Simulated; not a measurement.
The cell is COD entry 1537875, as deposited and not checked against the literature; nothing was relaxed. It is an old determination, and later ones may differ.

ZnO: DFT, PBE, all-electron LAPW, scalar-relativistic.

```yaml
crystal:
  lattice:
    - [0.0, 2.3145, 2.3145]
    - [2.3145, 0.0, 2.3145]
    - [2.3145, 2.3145, 0.0]
  atoms:
    - { symbol: Zn, position: [0.0, 0.0, 0.0] }
    - { symbol: O, position: [0.75, 0.75, 0.75] }
kpoints:
  mp_grid: { grid: [9, 9, 9] }
  band_path:
    path:
      - [0.0, 0.0, 0.0]
      - [-0.5, -0.5, 0.0]
      - [-0.375, -0.375, 0.25]
      - [-0.375, 0.0, 0.375]
      - [0.0, 0.0, 0.0]
      - [0.0, 0.0, 0.5]
      - [-0.5, -0.25, 0.25]
      - [-0.5, -0.5, 0.0]
    npoints: 8
scf:
  occupations: { method: fermi_dirac, width: 0.02 }
hamiltonian:
  xc: pbe
  pseudopotentials: { kind: all_electron, lapw: { basis_error: 0.0005 } }
output:
  forces: true
  stress: true
  eigenvalues: true
  populations: true
  dos: { projected: true, de: 0.2, e_range: [-14, 8] }
```

Output:

```
Zn: projections on atomic orbitals take those of the free atom 1s2 2s2 2p6 3s2 3p6 3d10 4s2, of charge +0.00 (hamiltonian.pseudopotentials.projection_atoms)
O: projections on atomic orbitals take those of the free atom 1s2 2s2 2p4, of charge +0.00 (hamiltonian.pseudopotentials.projection_atoms)
LAPW: plane waves up to 10.835 Å⁻¹, error target 5.0e-4 eV per atom; small_component_spin mean_spin; O in spheres of 0.903 Å, 8 of its electrons in bands, Dirac shells []; Zn in spheres of 1.102 Å, 20 of its electrons in bands, Dirac shells []
Engine: dft
Pseudopotentials: kind: all_electron
Pseudopotential: Zn, LAPW, valence charge 20, Koelling and Harmon's equation, gaussian nucleus
Pseudopotential: O, LAPW, valence charge 8, Koelling and Harmon's equation, gaussian nucleus
Functional definition: PBE
  parameter kappa = 0.804
  parameter beta = 0.06672455060314922
  exchange = pbe_x(kappa = kappa, mu = beta*pi^2/3)
  correlation = pbe_c(beta = beta)
Crystal: 2 atoms, lattice volume = 24.797 Å³
Basis set: ecut = 447.3153734941201 eV, 531 PW (Γ), exchange–correlation at level 2
Bands: 18, of which v1, the nominal top of the filled ones, is band 14 counted from 1 (13 counted from 0)
Symmetry: 24 space group operations
Space group: F-43m (ITA 216), of the structure as read, at distance tolerance 2.9e-5 Å
k-points: 35 of 729 (time reversal used)
Non-local potential: Zn, projectors of the file, none
Non-local potential: O, projectors of the file, none
Initial density: superposition of atomic densities (chi_scale 0.1, normalization cell, long waves kept (reshape's long-wave potential 0.00 eV rms))
Initial wavefunctions: plane waves of lowest kinetic energy (no species holds an atomic orbital)
Functional: x = pbe(κ = 0.804, μ = 0.2195149727645171), c = pbe(β = 0.06672455060314922)
iter 1 solved again at ethr=1.31e-2 eV; its pass at ethr=1.00e-1 eV (dr2=3.68e0 eV) is discarded
SCF iter   1: F=—  HF=-50923.389611 eV  |F-HF|=—  |Δ(HF+E_count)|=         —  Δρ=1.09e-1  dr2=3.68e0  ethr=1.31e-2  ⟨swp⟩=2.0  Hψ=3983  notcnv=0
preconditioner: auto → none  [insulator: Δε(μ)=1.589 eV  Ē_g=15.109 eV  σ=0.020 eV  W_gap=1.00  n_scr=14 (ndim 8)  ℏωp=31.6 eV  f_vac=0.031  D(μ)=0.00/eV (n_scr^D=0)  ε∞_Penn≈5.4]
SCF iter   2: F=—  HF=-50922.492901 eV  |F-HF|=—  |Δ(HF+E_count)|=   8.97e-1  Δρ=5.60e-2  dr2=7.03e-1  ethr=1.31e-2  ⟨swp⟩=3.0  Hψ=2031  notcnv=0
iter 3 solved again at ethr=2.44e-4 eV; its pass at ethr=2.51e-3 eV (dr2=6.84e-2 eV) is discarded
SCF iter   3: F=—  HF=-50921.784624 eV  |F-HF|=—  |Δ(HF+E_count)|=   7.08e-1  Δρ=1.48e-2  dr2=6.85e-2  ethr=2.44e-4  ⟨swp⟩=2.0  Hψ=3353  notcnv=0
SCF iter   4: F=—  HF=-50921.780104 eV  |F-HF|=—  |Δ(HF+E_count)|=         —  Δρ=2.76e-3  dr2=2.06e-3  ethr=2.44e-4  ⟨swp⟩=2.0  Hψ=1891  notcnv=0
the basis was enlarged: its passes take 369.5 KiB over the memory plan, 1 of 1 planned eigensolver slots
SCF iter   5: F=—  HF=-50921.771466 eV  |F-HF|=—  |Δ(HF+E_count)|=   8.64e-3  Δρ=1.55e-3  dr2=7.31e-4  ethr=7.37e-6  ⟨swp⟩=3.0  Hψ=2105  notcnv=0
SCF iter   6: F=—  HF=-50921.771131 eV  |F-HF|=—  |Δ(HF+E_count)|=   3.35e-4  Δρ=5.32e-4  dr2=8.94e-5  ethr=2.61e-6  ⟨swp⟩=2.1  Hψ=1757  notcnv=0
SCF iter   7: F=—  HF=-50921.771140 eV  |F-HF|=—  |Δ(HF+E_count)|=   8.66e-6  Δρ=8.15e-5  dr2=2.08e-6  ethr=3.19e-7  ⟨swp⟩=2.0  Hψ=1750  notcnv=0
SCF iter   8: F=-50921.771140 eV  HF=-50921.771140 eV  |F-HF|=2.30e-9  |Δ(HF+E_count)|=   5.82e-7  Δρ=7.68e-6  dr2=1.94e-8  ethr=7.42e-9  ⟨swp⟩=2.7  Hψ=1775  notcnv=0
SCF 1 converged in 8 iterations: F = -50921.771140 eV  dr2 = 1.94e-8
NSCF: frozen V_eff on 57 k-points
SCF converged after 8 iterations
Free energy (F): -50921.771140 eV
Harris-Foulkes:  -50921.771140 eV  (|F-HF|=2.30e-9)
Internal energy: -50921.771140 eV  (E = F + TS)
E sigma→0 (E₀):  -50921.771140 eV
Fermi energy:    8.722466 eV
--- Per-component energies (eV) ---
  E_band       = -1582.409749
  E_kinetic    = 51816.937895
  E_xc         = -2183.670055
  E_electrostatic = -100555.038980  (all electrons and nuclei)
  E_smearing   = -0.000000  (= −TS)
  E_closure    = 0.000000  (closes the sum)
  E_atoms      = -50912.818409  (free atoms, spherical and without spin; not in F)
  Σ components = -50921.771140   (vs F -50921.771140, Δ=0.00e0)
  Basis errors (estimates in eV, not in F): energy 2.1e-4 per atom: plane waves 1.9e-4 (1.1e-4 summed), levels above the bands 3.7e-290, relativity 2.1e-8, radial functions 1.9e-5, core shells 1.1e-9; eigenvalues (radial functions only) 4.2e-6; not estimated: angular momenta, meshes, grids; target (lapw.basis_error) 5.0e-4; muffin-tin radii O 0.903 Å, Zn 1.102 Å
--- Forces (eV/Å), atoms counted from 1 ---
  atom   1  Zn     0.00000000    -0.00000000     0.00000000
  atom   2  O     -0.00000000     0.00000000    -0.00000000
  max |Σ_I F_I| component: 5.55e-17 eV/Å
--- Stress (GPa, compression-positive) ---
       -0.977156       0.000000      -0.000000
        0.000000      -0.977156       0.000000
       -0.000000       0.000000      -0.977156
  P = ⅓ Tr σ = -0.9772 GPa (-9.772 kbar)
--- Band table (eV; the first three rows and the last of 35) ---
  k-point 0: bands = ["-496.4374", "-115.0206", "-69.2078", "-69.2078", "-69.2078", "-9.3462", "2.8155", "2.8155", "2.8155", "3.9763", "3.9763", "8.3886", "8.3886", "8.3886", "9.0328", "21.6017", "21.6017", "21.6017"]
  k-point 1: bands = ["-496.4374", "-115.0206", "-69.2080", "-69.2078", "-69.2078", "-9.2757", "2.7642", "2.8506", "2.8506", "3.9712", "3.9712", "7.5241", "8.3032", "8.3032", "9.9769", "20.6185", "21.6973", "21.6973"]
  k-point 2: bands = ["-496.4374", "-115.0205", "-69.2087", "-69.2079", "-69.2079", "-9.0926", "2.6914", "2.9335", "2.9335", "3.9717", "3.9717", "6.4053", "8.0853", "8.0853", "11.2803", "18.8830", "21.7721", "21.7721"]
  k-point 34: bands = ["-496.4374", "-115.0204", "-69.2096", "-69.2092", "-69.2087", "-8.5292", "2.8546", "3.3713", "3.6562", "3.9645", "4.3235", "4.7811", "5.7427", "6.4953", "15.4777", "16.9192", "18.8413", "20.2014"]
--- Löwdin populations: 2 sites ---
  site symbol       q [e]
     0     Zn     28.5941
     1      O      9.2187
  spilling = 0.004927 (of n_electrons = 38.000000)
```

populations.tsv:

```
# site	symbol	l	j	q
# orbitals = lowdin
# n_electrons = 38.000000
# spilling = 0.004927
# projection_atom_Zn: 1s2 2s2 2p6 3s2 3p6 3d10 4s2
# projection_atom_O: 1s2 2s2 2p4
0	Zn	0_1S	-	1.999997
0	Zn	0_2S	-	1.999850
0	Zn	0_3S	-	1.995863
0	Zn	0_4S	-	0.621312
0	Zn	1_2P	-	5.999999
0	Zn	1_3P	-	5.999513
0	Zn	2_3D	-	9.977519
1	O	0_1S	-	1.999426
1	O	0_2S	-	1.875874
1	O	1_2P	-	5.343405
```

Cost: the run behind this (2 atoms in its input) took 18 s on one thread (processor not recorded). The program was a development build.
